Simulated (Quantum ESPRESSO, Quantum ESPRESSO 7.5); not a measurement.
## Tuning the work function of Mo(100)

Wanted: work-function changes of Mo(100) along a row of adsorbates.

Method: plane-wave DFT, PBE, GBRV ultrasoft pseudopotentials, in Quantum ESPRESSO 7.5.

**What experiment says.**

For Mo (clean (100) face, which reconstructs), “Anisotropic work function of elemental crystals” (2019, arxiv:1902.07811) quotes earlier work: work function (clean (100) face, which reconstructs) 4.45 eV.

Report form: the programs' logs are mostly left out.

### Step 1. The structure

The cell holds 5 atoms: 5 Mo. Its edges and angles: a = 3.150 Å, b = 3.150 Å, c = 22.300 Å, α = 90.0°, β = 90.0°, γ = 90.0°. It derives from Mo. Vacuum lies along c.

This is the clean slab. Each overlayer is one atom a surface cell, set on the hollow site and held there by symmetry.

### Step 2. Relaxation with pw.x, clean face, with nosym = False

A first try, with the settings that serve most slabs.

clean.relax.try.in reads:

```
&control
  prefix = 'clean.relax'
  outdir = './out'
  pseudo_dir = './pseudo'
  nstep = 40
  forc_conv_thr = 0.001
  calculation = 'relax'
/
&system
  ibrav = 0
  nat = 5
  ntyp = 1
  ecutwfc = 40
  ecutrho = 200
  occupations = 'smearing'
  smearing = 'mv'
  degauss = 0.02
/
&electrons
  conv_thr = 1e-07
  mixing_beta = 0.4
  electron_maxstep = 120
  mixing_mode = 'local-TF'
/
&ions
/
ATOMIC_SPECIES
  Mo  95.9500  mo_pbe_v1.uspp.F.UPF
CELL_PARAMETERS angstrom
  3.15000000000000 0.00000000000000 0.00000000000000
  0.00000000000000 3.15000000000000 0.00000000000000
  0.00000000000000 0.00000000000000 22.30000000000000
ATOMIC_POSITIONS crystal
  Mo  0.000000000000 0.000000000000 0.358744394619 0 0 0
  Mo  0.500000000000 0.500000000000 0.429372197309 0 0 0
  Mo  0.000000000000 0.000000000000 0.500000000000 0 0 0
  Mo  0.500000000000 0.500000000000 0.570627802691
  Mo  0.000000000000 0.000000000000 0.641255605381
K_POINTS automatic
  8 8 1 0 0 0
```

Launch:

```console
OMP_NUM_THREADS=1 mpirun -n 4 pw.x -nk 4 -in clean.relax.try.in > clean.relax.try.out
```

It took 70 s on 4 MPI ranks of Arm Neoverse N1, shared host; peak memory 0.48 GiB.

This try failed: “checkallsym (1): some of the original symmetry operations not satisfied”.

The message: “checkallsym (1): some of the original symmetry operations not satisfied”. The slab starts symmetric, and holding atoms on one side alone breaks that symmetry at the first step; without symmetry the check falls away, at the price of more k points.

### Step 3. Relaxing the ions, clean face

The run is repeated without symmetry.

The upper layers and the overlayer are relaxed in a plain periodic cell; the small field of the images is left in for this step. Atoms flagged 0 0 0 are held.

clean.relax.in, as its differences from the input of step 2:

```diff
@@ -17,2 +17,3 @@
   degauss = 0.02
+  nosym = .true.
 /
```

Launch:

```console
OMP_NUM_THREADS=1 mpirun -n 4 pw.x -nk 4 -in clean.relax.in > clean.relax.out
```

Run time: 15 min. Hardware: 4 MPI ranks; peak memory 0.7 GiB.

The steps of the relaxation:

```tsv
step	energy less that of the first step (eV)	largest force (eV/Å)
1	0.0000	1.3556
2	-0.0650	1.0871
3	-0.1130	0.7162
4	-0.1354	0.2559
5	-0.1366	0.1207
6	-0.1374	0.1245
7	-0.1383	0.1091
8	-0.1392	0.0640
9	-0.1395	0.0115
```

The atoms that moved most (Å):

```tsv
atom	dx	dy	dz	length
Mo5	0.000	0.000	-0.127	0.127
Mo4	0.000	0.000	0.057	0.057
```

The relaxation lowers the energy by 28 meV an atom. On the free atoms the largest force ends at 0.011 eV/Å.

Read from the output:

- free energy: -9474.8214 eV
- Fermi energy: 5.065 eV

### Step 4. SCF with pw.x, clean face

The effective screening medium with bc1 puts vacuum on both sides and removes the images along the normal. The slab must sit about z = 0, symmetry is kept, and the .esm1 file holds the planar potential.

clean.esm.in reads:

```
&control
  prefix = 'clean.esm'
  outdir = './out'
  pseudo_dir = './pseudo'
  calculation = 'scf'
  tprnfor = .true.
/
&system
  ibrav = 0
  nat = 5
  ntyp = 1
  ecutwfc = 40
  ecutrho = 200
  occupations = 'smearing'
  smearing = 'mv'
  degauss = 0.02
  assume_isolated = 'esm'
  esm_bc = 'bc1'
/
&electrons
  conv_thr = 1e-07
  mixing_beta = 0.4
  electron_maxstep = 120
  mixing_mode = 'local-TF'
/
ATOMIC_SPECIES
  Mo  95.9500  mo_pbe_v1.uspp.F.UPF
CELL_PARAMETERS angstrom
  3.15000000000000 0.00000000000000 0.00000000000000
  0.00000000000000 3.15000000000000 0.00000000000000
  0.00000000000000 0.00000000000000 22.30000000000000
ATOMIC_POSITIONS crystal
  Mo  0.000000000000 0.000000000000 -0.138414680700
  Mo  0.500000000000 0.500000000000 -0.067786878000
  Mo  0.000000000000 0.000000000000 0.002840924700
  Mo  0.500000002700 0.500000012900 0.076037743000
  Mo  -0.000000011800 -0.000000001200 0.138414680700
K_POINTS automatic
  8 8 1 0 0 0
```

Launch:

```console
OMP_NUM_THREADS=1 mpirun -n 4 pw.x -nk 4 -in clean.esm.in > clean.esm.out
```

Elapsed: 2.5 min, on 4 MPI ranks; peak memory 0.65 GiB.

This step gave:

| Item | Value |
| --- | --- |
| free energy | -9474.8215 eV |
| Fermi energy | -3.945 eV |
| vacuum line at the lower end of the cell, over the Fermi level | 3.977 eV |
| vacuum line at the upper end of the cell, over the Fermi level | 3.912 eV |

Electrostatic potential energy of an electron; zero at the Fermi level. Table of potential energy, planar mean by z:

z (Å), potential energy, planar mean (eV) and a bar from the least value:
```
    -11.0        4.0 ##############################
    -10.5        4.0 ##############################
    -10.0        4.0 ##############################
     -9.5        4.0 ##############################
     -9.0        4.0 ##############################
     -8.5        4.0 ##############################
     -8.0        4.0 ##############################
     -7.5        4.0 ##############################
     -7.0        4.0 ##############################
     -6.5        3.9 ##############################
     -6.0        3.9 ##############################
     -5.5        3.8 ##############################
     -5.0        3.4 #############################
     -4.5        2.3 ############################
     -4.0       -1.2 ########################
     -3.5      -13.7 ###########
     -3.0      -23.0 #
     -2.5      -10.4 ###############
     -2.0      -12.9 ############
     -1.5      -24.0 
     -1.0      -12.7 ############
     -0.5      -11.4 #############
      0.0      -23.8 
      0.5      -14.5 ##########
      1.0       -8.4 #################
      1.5      -21.7 ##
      2.0      -19.4 #####
      2.5      -12.9 ############
      3.0      -23.5 
      3.5      -13.7 ###########
      4.0       -1.1 #########################
      4.5        2.3 ############################
      5.0        3.4 #############################
      5.5        3.7 ##############################
      6.0        3.8 ##############################
      6.5        3.9 ##############################
      7.0        3.9 ##############################
      7.5        3.9 ##############################
      8.0        3.9 ##############################
      8.5        3.9 ##############################
      9.0        3.9 ##############################
      9.5        3.9 ##############################
     10.0        3.9 ##############################
     10.5        3.9 ##############################
     11.0        3.9 ##############################
```

The vacuum levels are read from the outermost 0.7 Å of the cell on either side.

The run needed 36 iterations to bring the estimated error under 1e-07 Ry; the largest force on any atom, held or free, is 1.16 eV/Å.

Inside the slab this potential holds the local part of the pseudopotentials, which can be repulsive at the nuclei; only its value in the vacuum has a meaning of its own.

### Step 5. Projected density of states, clean face

projwfc.x splits the states by atom and orbital; the spilling says how much the atomic basis misses.

clean.pdos.in reads:

```
&projwfc
  prefix = 'clean.esm'
  outdir = './out'
  filpdos = 'clean.pdos'
  Emin = -11.944
  Emax = 0.055
  DeltaE = 0.1
  ngauss = 0
  degauss = 0.01
/
```

Launch:

```console
OMP_NUM_THREADS=1 mpirun -n 4 projwfc.x -in clean.pdos.in > clean.pdos.out
```

Elapsed: 1.8 s, on 4 MPI ranks; peak memory 0.09 GiB.

This step gave:

| Property | Result |
| --- | --- |
| spilling of the projection | 0.001 |

Projected DOS an atom over height of the atomic layer and energy from the Fermi level. Columns are the atomic layers from the bottom up.

Ten even steps from '_' (0.00 states/eV) to '@' (2.45 states/eV), each cell a mean:
```
%%==++--++
**::--::++
@@::--..##
##::::::%%
**--..::++
++====--++
++++====++
++++====++
++**==**++
==##++##++
==##**##==
--++**++==
..--==--..
..==**++::
__..::..__
__________
__________
__________
__________
__________
__________
__________
```
Columns: height of the atomic layer (Å) from -3.09 to 3.09 (not evenly spaced); rows upwards: energy from the Fermi level (eV) from -8.00 to 1.00.

The atomic orbitals miss 0.1 % of the occupied states; for empty states the projections can miss much more.

### Step 6. Relaxation with pw.x, S overlayer

System of this step: Mo(100), 5 layers, one monolayer of S on hollow sites. The cell holds 6 atoms: 5 Mo and 1 S. Cell: a = 3.150 Å, b = 3.150 Å, c = 25.300 Å, α = 90.0°, β = 90.0°, γ = 90.0°. It derives from Mo. Vacuum lies along c.

S.relax.in reads:

```
&control
  prefix = 'S.relax'
  outdir = './out'
  pseudo_dir = './pseudo'
  nstep = 40
  forc_conv_thr = 0.001
  calculation = 'relax'
/
&system
  ibrav = 0
  nat = 6
  ntyp = 2
  ecutwfc = 40
  ecutrho = 200
  occupations = 'smearing'
  smearing = 'mv'
  degauss = 0.02
/
&electrons
  conv_thr = 1e-07
  mixing_beta = 0.4
  electron_maxstep = 120
  mixing_mode = 'local-TF'
/
&ions
/
ATOMIC_SPECIES
  Mo  95.9500  mo_pbe_v1.uspp.F.UPF
  S   32.0600  s_pbe_v1.4.uspp.F.UPF
CELL_PARAMETERS angstrom
  3.15000000000000 0.00000000000000 0.00000000000000
  0.00000000000000 3.15000000000000 0.00000000000000
  0.00000000000000 0.00000000000000 25.30000000000000
ATOMIC_POSITIONS crystal
  Mo  0.000000000000 0.000000000000 0.328063241107 0 0 0
  Mo  0.500000000000 0.500000000000 0.390316205534 0 0 0
  Mo  0.000000000000 0.000000000000 0.452569169960 0 0 0
  Mo  0.500000000000 0.500000000000 0.514822134387
  Mo  0.000000000000 0.000000000000 0.577075098814
  S   0.500000000000 0.500000000000 0.629315594118
K_POINTS automatic
  8 8 1 0 0 0
```

Launch:

```console
OMP_NUM_THREADS=1 mpirun -n 4 pw.x -nk 4 -in S.relax.in > S.relax.out
```

Elapsed: 12 min, on 4 MPI ranks; peak memory 0.74 GiB; 48 min of CPU time.

The steps of the relaxation:

```tsv
step	energy less that of the first step (eV)	largest force (eV/Å)
1	0.0000	1.5963
2	-0.0889	1.1991
3	-0.1589	0.6574
4	-0.1901	0.2481
5	-0.1914	0.1399
6	-0.1929	0.1586
7	-0.1947	0.1594
8	-0.1970	0.1286
9	-0.1988	0.0566
10	-0.1990	0.0259
11	-0.1990	0.0051
```

The atoms that moved most (Å):

```tsv
atom	dx	dy	dz	length
S6	0.000	0.000	-0.160	0.160
Mo4	0.000	0.000	-0.080	0.080
Mo5	0.000	0.000	0.058	0.058
```

The relaxation lowers the energy by 33 meV an atom. On the free atoms the largest force ends at 0.005 eV/Å.

This step gave:

| Property | Result |
| --- | --- |
| free energy | -9805.3346 eV |
| Fermi energy | 4.629 eV |

### Step 7. Ground state, S overlayer

S.esm.in reads:

```
&control
  prefix = 'S.esm'
  outdir = './out'
  pseudo_dir = './pseudo'
  calculation = 'scf'
  tprnfor = .true.
/
&system
  ibrav = 0
  nat = 6
  ntyp = 2
  ecutwfc = 40
  ecutrho = 200
  occupations = 'smearing'
  smearing = 'mv'
  degauss = 0.02
  assume_isolated = 'esm'
  esm_bc = 'bc1'
/
&electrons
  conv_thr = 1e-07
  mixing_beta = 0.4
  electron_maxstep = 120
  mixing_mode = 'local-TF'
/
ATOMIC_SPECIES
  Mo  95.9500  mo_pbe_v1.uspp.F.UPF
  S   32.0600  s_pbe_v1.4.uspp.F.UPF
CELL_PARAMETERS angstrom
  3.15000000000000 0.00000000000000 0.00000000000000
  0.00000000000000 3.15000000000000 0.00000000000000
  0.00000000000000 0.00000000000000 25.30000000000000
ATOMIC_POSITIONS crystal
  Mo  0.000000000000 0.000000000000 -0.147462101550
  Mo  0.500000000000 0.500000000000 -0.085209137150
  Mo  0.000000000000 0.000000000000 -0.022956172650
  Mo  0.500000000000 0.500000000000 0.036149415150
  Mo  0.000000000000 0.000000000000 0.103854264650
  S   0.500000000000 0.500000000000 0.147462101550
K_POINTS automatic
  8 8 1 0 0 0
```

Launch:

```console
OMP_NUM_THREADS=1 mpirun -n 4 pw.x -nk 4 -in S.esm.in > S.esm.out
```

Run time: 3.9 min. Hardware: 4 MPI ranks; peak memory 0.7 GiB; 16 min of CPU time.

Read from the output:

- free energy: -9805.3339 eV
- Fermi energy: -4.301 eV
- vacuum line at the lower end of the cell, over the Fermi level: 3.988 eV
- vacuum line at the upper end of the cell, over the Fermi level: 4.614 eV

The potential energy, planar mean oscillates, so the rows of the table below give means over windows of 1.53 Å about each position, cut where the curve ends. Its maxima inside the range that stand out by 2 % of the span (Å: eV): -2.9: -7.83, -1.4: -8.52, 0.1: -10.1, 1.8: -6.18. Its minima: -3.8: -23.4, -2.1: -23.8, -0.6: -24.2, 0.9: -23.9, 2.7: -25.2.

Electrostatic potential energy of an electron; zero at the Fermi level. Potential energy, planar mean against z; means over each step:

z (Å), potential energy, planar mean (eV) and a bar from the least value:
```
   -11.88        4.0 #############################
   -10.36        4.0 #############################
    -8.83        4.0 #############################
    -7.30        4.0 #############################
    -5.77        3.3 ############################
    -4.24      -11.0 ########
    -2.71      -15.7 ##
    -1.18      -16.1 #
     0.35      -17.1 
     1.88      -14.2 ####
     3.41      -15.9 ##
     4.94        2.3 ###########################
     6.47        4.6 ##############################
     8.00        4.6 ##############################
     9.53        4.6 ##############################
    11.06        4.6 ##############################
```

The covered face stands at 4.61 eV against 3.91 eV when clean.

Inside the slab this potential holds the local part of the pseudopotentials, which can be repulsive at the nuclei; only its value in the vacuum has a meaning of its own.

### Step 8. Projected density of states, S overlayer

S.pdos.in reads:

```
&projwfc
  prefix = 'S.esm'
  outdir = './out'
  filpdos = 'S.pdos'
  Emin = -12.301
  Emax = -0.301
  DeltaE = 0.1
  ngauss = 0
  degauss = 0.01
/
```

Launch:

```console
OMP_NUM_THREADS=1 mpirun -n 4 projwfc.x -in S.pdos.in > S.pdos.out
```

Elapsed: 2.2 s, on 4 MPI ranks; peak memory 0.22 GiB; 8.8 s of CPU time.

Read from the output:

```
spilling of the projection : 0.002
```

Projected DOS an atom over height of the atomic layer and energy from the Fermi level. Columns are the atomic layers from the bottom up.

Ten even steps from '0' (0.00 states/eV) to '9' (3.06 states/eV), each cell a mean:
```
534431
422340
411130
921240
621331
321120
433330
444320
344430
364531
465421
245322
134333
135422
012211
000123
000023
000024
000012
000001
000000
000000
```
Columns: height of the atomic layer (Å) from -3.73 to 3.73 (not evenly spaced); rows upwards: energy from the Fermi level (eV) from -8.00 to 1.20.

The atomic orbitals miss 0.2 % of the occupied states; for empty states the projections can miss much more.

### Step 9. Relaxation with pw.x, Se overlayer

System of this step: Mo(100), 5 layers, one monolayer of Se on hollow sites. The cell holds 6 atoms: 5 Mo and 1 Se. Its edges and angles: a = 3.150 Å, b = 3.150 Å, c = 25.300 Å, α = 90.0°, β = 90.0°, γ = 90.0°. It derives from Mo. Vacuum lies along c.

Se.relax.in reads:

```
&control
  prefix = 'Se.relax'
  outdir = './out'
  pseudo_dir = './pseudo'
  nstep = 40
  forc_conv_thr = 0.001
  calculation = 'relax'
/
&system
  ibrav = 0
  nat = 6
  ntyp = 2
  ecutwfc = 40
  ecutrho = 200
  occupations = 'smearing'
  smearing = 'mv'
  degauss = 0.02
/
&electrons
  conv_thr = 1e-07
  mixing_beta = 0.4
  electron_maxstep = 120
  mixing_mode = 'local-TF'
/
&ions
/
ATOMIC_SPECIES
  Mo  95.9500  mo_pbe_v1.uspp.F.UPF
  Se  78.9710  se_pbe_v1.uspp.F.UPF
CELL_PARAMETERS angstrom
  3.15000000000000 0.00000000000000 0.00000000000000
  0.00000000000000 3.15000000000000 0.00000000000000
  0.00000000000000 0.00000000000000 25.30000000000000
ATOMIC_POSITIONS crystal
  Mo  0.000000000000 0.000000000000 0.328063241107 0 0 0
  Mo  0.500000000000 0.500000000000 0.390316205534 0 0 0
  Mo  0.000000000000 0.000000000000 0.452569169960 0 0 0
  Mo  0.500000000000 0.500000000000 0.514822134387
  Mo  0.000000000000 0.000000000000 0.577075098814
  Se  0.500000000000 0.500000000000 0.640147378406
K_POINTS automatic
  8 8 1 0 0 0
```

Launch:

```console
OMP_NUM_THREADS=1 mpirun -n 4 pw.x -nk 4 -in Se.relax.in > Se.relax.out
```

It took 14 min on 4 MPI ranks; peak memory 0.72 GiB.

Step by step:

```tsv
step	energy less that of the first step (eV)	largest force (eV/Å)
1	0.0000	1.2622
2	-0.0551	0.8461
3	-0.0970	0.5325
4	-0.1264	0.2871
5	-0.1304	0.2004
6	-0.1316	0.1881
7	-0.1328	0.1778
8	-0.1345	0.1613
9	-0.1366	0.1348
10	-0.1389	0.0932
11	-0.1406	0.0671
12	-0.1408	0.0534
13	-0.1409	0.0227
```

The atoms that moved most (Å):

```tsv
atom	dx	dy	dz	length
Se6	0.000	0.000	-0.186	0.186
Mo4	0.000	0.000	-0.077	0.077
Mo5	0.000	0.000	0.046	0.046
```

The relaxation lowers the energy by 23 meV an atom. On the free atoms the largest force ends at 0.023 eV/Å.

Read from the output:

| Quantity | Value |
| --- | --- |
| free energy | -10070.3974 eV |
| Fermi energy | 4.841 eV |

### Step 10. Self-consistent run, Se overlayer

Se.esm.in reads:

```
&control
  prefix = 'Se.esm'
  outdir = './out'
  pseudo_dir = './pseudo'
  calculation = 'scf'
  tprnfor = .true.
/
&system
  ibrav = 0
  nat = 6
  ntyp = 2
  ecutwfc = 40
  ecutrho = 200
  occupations = 'smearing'
  smearing = 'mv'
  degauss = 0.02
  assume_isolated = 'esm'
  esm_bc = 'bc1'
/
&electrons
  conv_thr = 1e-07
  mixing_beta = 0.4
  electron_maxstep = 120
  mixing_mode = 'local-TF'
/
ATOMIC_SPECIES
  Mo  95.9500  mo_pbe_v1.uspp.F.UPF
  Se  78.9710  se_pbe_v1.uspp.F.UPF
CELL_PARAMETERS angstrom
  3.15000000000000 0.00000000000000 0.00000000000000
  0.00000000000000 3.15000000000000 0.00000000000000
  0.00000000000000 0.00000000000000 25.30000000000000
ATOMIC_POSITIONS crystal
  Mo  0.000000000000 0.000000000000 -0.152360828900
  Mo  0.500000000000 0.500000000000 -0.090107864500
  Mo  0.000000000000 0.000000000000 -0.027854900000
  Mo  0.500000000000 0.500000000000 0.031339503200
  Mo  0.000000000000 0.000000000000 0.098454531400
  Se  0.500000000000 0.500000000000 0.152360828900
K_POINTS automatic
  8 8 1 0 0 0
```

Launch:

```console
OMP_NUM_THREADS=1 mpirun -n 4 pw.x -nk 4 -in Se.esm.in > Se.esm.out
```

Elapsed: 4.3 min, on 4 MPI ranks; peak memory 0.7 GiB; 17 min of CPU time.

This step gave:

```
free energy                                                    : -10070.3971 eV
Fermi energy                                                   : -4.183 eV
vacuum line at the lower end of the cell, over the Fermi level : 3.978 eV
vacuum line at the upper end of the cell, over the Fermi level : 4.389 eV
```

The potential energy, planar mean oscillates, so the rows of the table below give means over windows of 1.58 Å about each position, cut where the curve ends. Its maxima inside the range that stand out by 2 % of the span (Å: eV): -3.0: -7.84, -1.5: -8.47, 0.0: -9.95, 1.6: -6.18, 3.3: -11.2. Its minima: -3.9: -23.4, -2.2: -23.8, -0.7: -24.2, 0.8: -23.8, 2.5: -24.5, 3.9: -16.7.

Electrostatic potential energy of an electron; zero at the Fermi level. Potential energy, planar mean against z; means over each step:

```tsv
z (Å)	potential energy, planar mean (eV)
-11.86	3.98
-10.28	3.98
-8.70	3.98
-7.12	3.93
-5.54	2.51
-3.96	-14.4
-2.38	-15.9
-0.80	-16.4
0.78	-16.0
2.36	-16.2
3.94	-10.9
5.52	3.57
7.10	4.38
8.68	4.39
10.26	4.39
11.84	4.39
```

The covered face stands at 4.39 eV against 3.91 eV when clean.

Inside the slab this potential holds the local part of the pseudopotentials, which can be repulsive at the nuclei; only its value in the vacuum has a meaning of its own.

### Step 11. Projected density of states, Se overlayer

Se.pdos.in reads:

```
&projwfc
  prefix = 'Se.esm'
  outdir = './out'
  filpdos = 'Se.pdos'
  Emin = -12.183
  Emax = -0.183
  DeltaE = 0.1
  ngauss = 0
  degauss = 0.01
/
```

Launch:

```console
OMP_NUM_THREADS=1 mpirun -n 4 projwfc.x -in Se.pdos.in > Se.pdos.out
```

Elapsed: 2.2 s, on 4 MPI ranks; peak memory 0.22 GiB; 8.9 s of CPU time.

Read from the output:

| Item | Value |
| --- | --- |
| spilling of the projection | 0.0017 |

Projected DOS an atom over height of the atomic layer and energy from the Fermi level. Columns are the atomic layers from the bottom up.

Ten even steps from '0' (0.00 states/eV) to '9' (3.01 states/eV), each cell a mean:
```
544420
522330
411130
912341
721331
321120
443330
444320
354452
354531
465432
245322
134322
134322
012233
000011
000023
000012
000001
000000
000000
000000
```
Columns: height of the atomic layer (Å) from -3.85 to 3.85 (not evenly spaced); rows upwards: energy from the Fermi level (eV) from -8.00 to 1.30.

The atomic orbitals miss 0.2 % of the occupied states; for empty states the projections can miss much more.

[end of part 1 of 2]

[Logs are printed without paths, hosts, clocks, repeated set-up lines and the standing remarks that a program may print on its own settings, such as how far it seeks lower states.]

[Hosts, paths, dates, database ids (printed as entryN), source tags and the programs' standing remarks are cut or masked in the printed files.]

[Maps of the electrostatic potential energy from the unnamed code leave out the sawtooth potential of an applied field or a dipole correction, so their vacuum need not be flat; planar profiles and work functions include it.]
